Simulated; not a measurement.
Electric field gradients in K2HS2NO6

The cell is a Materials Project structure (computed, not necessarily an observed phase), taken as it stands.

Space group C2/c (No. 15); a = 12.7431, b = 7.7323, c = 7.2782 Å, β = 90.03°.

| site | Wyckoff | site symmetry | x | y | z |
| --- | --- | --- | --- | --- | --- |
| K | 8f | 1 | 0.1544 | 0.1366 | 0.8584 |
| H | 4e | 2 | 0.5000 | 0.9528 | 0.7500 |
| S | 8f | 1 | 0.5997 | 0.1779 | 0.8623 |
| N | 4e | 2 | 0.5000 | 0.0844 | 0.7500 |
| O13 | 8f | 1 | 0.5572 | 0.2695 | 0.0231 |
| O17 | 8f | 1 | 0.6665 | 0.0303 | 0.9077 |
| O21 | 8f | 1 | 0.6477 | 0.3000 | 0.7321 |

One atom of each set is listed; the run and its k-mesh use a cell of 24 atoms with edges of 7.45, 7.45, 7.28 Å.

Method: Kohn–Sham DFT, PBE, plane waves and PAW, scalar-relativistic, 420 eV cutoff, Γ-centred 3×3×3 k-points, Fermi–Dirac smearing 0.02 eV.

C_Q = eQV_zz/h, which is 24.18 MHz for Q = 1 b and V_zz = 10²¹ V/m²; η = (V_xx − V_yy)/V_zz.

³⁹K: I = 3/2, Q = 60.30 mb; ²H: I = 1, Q = 2.858 mb; S-33: I = 3/2, Q = -69.40 mb; ¹⁴N: I = 1, Q = 20.44 mb; O-17: I = 5/2, Q = -25.58 mb. Nuclear quadrupole moments: year-2017 set (Pyykkö).

Question: Which values are expected at the nuclei?

Answer: 

```
site  atoms                             first shell  V_zz (10²¹ V/m²)     η  C_Q (MHz)
   K      4  9 O at 2.76–3.32 Å; also 1 K at 3.64 Å             -1.14  0.63      -1.66
   H      2                           1 N at 1.02 Å              3.55  0.22      0.245
   S      4       3 O at 1.46–1.47 Å, 1 N at 1.67 Å              4.57  0.18      -7.67
   N      2            1 H at 1.02 Å, 2 S at 1.67 Å            -12.32  0.24      -6.09
 O13      4  1 S at 1.47 Å; also 3 K at 2.83–3.32 Å             12.99  0.13      -8.04
 O17      4  1 S at 1.46 Å; also 3 K at 3.07–3.13 Å             12.68  0.23      -7.84
 O21      4  1 S at 1.47 Å; also 3 K at 2.76–2.90 Å             12.74  0.17      -7.88
```

At O13, O17 and O21 V_zz points along its bond to S (within 2°) in each case. At H V_zz points along its bond to N (within 1°). At S V_zz points along its one bond to N (within 4°).

The largest force is 0.4 eV/Å, so the atoms aren't at the calculated equilibrium and relaxing them would move these values.

The run behind this (24 atoms in its input) needed 39 s (wall time) on one thread of Arm Neoverse V1. Command: `dft run input.yaml --threads 1 --pin off --max-ram 2560MiB --backend cpu --events-out ev --progress --plain --runs-dir out`. The host was shared, so the time is rough. The program was a development build.
